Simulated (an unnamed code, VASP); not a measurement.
**MoSe2: VASP beside the unnamed code**

```
Mo Se
1.0
     3.28800    0.00000    0.00000
    -1.64400    2.84749    0.00000
     0.00000    0.00000   12.90000
Mo Se
2 4
Direct
  0.66667 0.33333 0.75000
  0.33333 0.66667 0.25000
  0.66667 0.33333 0.37500
  0.33333 0.66667 0.87500
  0.66667 0.33333 0.12500
  0.33333 0.66667 0.62500
```

Alike in both runs: task band structure; functional PBE; k mesh 9 × 9 × 2; occupations fermi-dirac, width 0.05 eV; no spin polarisation.

```csv
,VASP,unnamed code
version,VASP 6.6.1,unnamed code
potentials or method,"VASP PAW PBE potentials, release 64 (Mo_pv, Se)",unnamed-code PAW
plane-wave cutoff (eV),520,420
valence electrons in the cell,48,92
```

The unnamed code gave:

| Property | Result |
| --- | --- |
| gap on the k mesh at the Fermi level (eV) | 0.89 |
| least direct gap on the mesh (eV) | 1.38 |
| gap along the band path (eV) | 0.86 |
| pressure (GPa) | 8.0 |
| largest component of the traceless stress (GPa) | 3.62 |
| rms of the force components (eV/Å) | 0.520 |

Which values does VASP return?

gap on the k mesh at the Fermi level (eV): 0.88; least direct gap on the mesh (eV): 1.38; gap along the band path (eV): 0.86; pressure (GPa): 8.1; largest component of the traceless stress (GPa): 3.65; rms of the force components (eV/Å): 0.524.

Atom by atom the forces differ by 0.005 eV/Å (rms over components). With one functional, cell and mesh, what is left measures potentials, basis and numerics. The two sets of potentials don't hold the same shells in valence.

Caveats: the cell's inner coordinates are idealised or old, which leaves forces on the atoms; this functional lacks dispersion, which binds the layers, so the pressure and a relaxed spacing across them are unreliable. Expect the measured gap to be larger: semilocal functionals such as PBE lack the derivative discontinuity.

Time and hardware:

- unnamed code: 26 s of wall time on 2 threads of an Intel Xeon at 2.5 GHz (Skylake/Cascade Lake), started by `dft run input.yaml --threads 2 --pin off --max-ram 5632MiB --backend cpu --events-out ev --progress --plain --runs-dir out`.

Each time is that of a single run on a shared host, so it is rough. A time includes anything else that the run computed. The unnamed code was a development build. These times show the scale of the cost.
